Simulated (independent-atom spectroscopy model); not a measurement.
**Photoelectron survey of MgTi₂O₅**

Material: MgTi₂O₅, density 3.652 g/cm³ (from a cell in the Crystallography Open Database). Peak areas are calculated for a homogeneous solid (computed cross sections, dipole angular factors, TPP-2M paths, tabulated binding energies of the elements, no chemical shifts). The TPP-2M gap parameter is set to 0, which shortens the paths if the solid is an insulator. At this photon energy non-dipole terms are ignored and TPP-2M is extrapolated. Listed are full shells bound by more than 14 eV, with kinetic energy above 150 eV and area above 1 % of the strongest (a doublet is listed only if both partners pass the cuts on binding and kinetic energy, and then whole if its stronger partner passes 1 %); Auger lines and the 2s levels of N, O and F are left out, and shallow levels are bands in real solids.

Input settings:

```yaml
task: "xps"
elements: ["Mg", "Ti", "O"]
counts: [1, 2, 5]
density: 3.652   # g/cm^3
photon_energy: 9251.7   # eV
source_analyser_angle: 54.7   # deg
valence_electrons: 40
tpp_gap_parameter: 0.0   # eV
```

Conditions: photon energy 9251.7 eV, 54.7° between source and analyser.

| binding energy (eV) | assignment | relative intensity |
| --- | --- | --- |
| 58.7 | Ti 3s | 1.8 |
| 453.8 | Ti 2p3/2 | 3.5 |
| 460.2 | Ti 2p1/2 | 1.9 |
| 532.0 | O 1s | 8.3 |
| 560.9 | Ti 2s | 12.9 |
| 1303.0 | Mg 1s | 8.4 |
| 4966.0 | Ti 1s | 100.0 |
